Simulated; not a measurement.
**TaNi3 under compression: one row to predict**

It was relaxed at this level from a Materials Project cell.

These are results of an electronic-structure code, DFT PBE, scalar-relativistic, plane waves, PAW, not measurements. Settings of the last relaxation (4-atom cell): 420 eV, 18×18×18 k points, Gaussian smearing of 0.10 eV, no spin polarisation.

```
Ta Ni
1.0
    -1.81816    1.81816    3.74804
     1.81816   -1.81816    3.74804
     1.81816    1.81816   -3.74804
Ta Ni
1 3
Direct
  0.00000 0.00000 0.00000
  0.50000 0.50000 0.00000
  0.75000 0.25000 0.50000
  0.25000 0.75000 0.50000
```

The cell was set to several volumes, with shape and atoms relaxed at each where symmetry leaves them free. Pressure is positive in compression, and energies count from the lowest row. No row has a gap on its mesh.

| row | V (Å³/atom) | P (GPa) | ΔE (meV/atom) |
| --- | --- | --- | --- |
| 1 | 10.903 | 37.61 | 155.1 |
| 2 | 11.275 | ? | ? |
| 3 | 11.647 | 15.70 | 34.3 |
| 4 | 12.018 | 7.20 | 8.1 |
| 5 | 12.390 | 0.00 | 0.0 |
| 6 | 12.762 | -6.09 | 7.3 |
| 7 | 13.133 | -11.25 | 27.6 |
| 8 | 13.629 | -16.90 | 71.5 |

Task: Find B = −V·ΔP/ΔV from rows 4 and 6 and from rows 1 and 3, and from the two its slope B′ and its value B0 at zero pressure.

Result: Rows 4 and 6 give −(12.018 + 12.762)/2 × (-6.09 − (7.20))/(12.762 − 12.018) = 221.3 GPa at a mean pressure of 0.56 GPa. Rows 1 and 3 give −(10.903 + 11.647)/2 × (15.70 − (37.61))/(11.647 − 10.903) = 332.0 GPa at a mean pressure of 26.66 GPa. So B′ = (332.0 − 221.3)/(26.66 − (0.56)) = 4.24 and B0 = 221.3 − 4.24 × (0.56) = 218.9 GPa. A third-order Birch–Murnaghan fit to all the energies gives B0 = 220.2 GPa and B′ = 4.5.

Task: Estimate the pressure and energy of row 2.

Result: From row 5, V0 = 12.390 × (1 + (0.00)/218.9) = 12.390 Å³/atom. Murnaghan's form P = (B0/B′)·[(V0/V)^B′ − 1] gives (218.9/4.24) × [(12.390/11.275)^4.24 − 1] = 25.38 GPa; the computed pressure is 25.74 GPa, so the estimate is off by -0.36 GPa. The work of compression from row 3, with the mean of the two pressures, gives ΔE = 34.3 + (25.38 + 15.70)/2 × (11.647 − 11.275)/160.2 × 1000 = 82.0 meV/atom (1 eV/Å³ = 160.2 GPa); the computed value is 82.1 meV/atom.

Spin–orbit coupling, which can matter for Ta, is left out. Trial moments died out on the coarse mesh, so the last step has no spin; another magnetic start might hold. All volumes keep the k mesh of the relaxed cell. A structure relaxed within its symmetry needn't be a true minimum.

Wall-clock times with 4 atoms in the input, where recorded: PBE single point, 11 s; PBE fixed-volume relaxation (7 runs), 31 to 48 s each; PBE cell relaxation, 50 s. They ran on 4 threads of Arm Neoverse V1. Launch command: `dft run input.yaml --threads 4 --pin off --max-ram 8192MiB --backend cpu --events-out ev --progress --plain --runs-dir out`. This isn't a like-for-like benchmark. The hosts were shared, and the program was a development build.
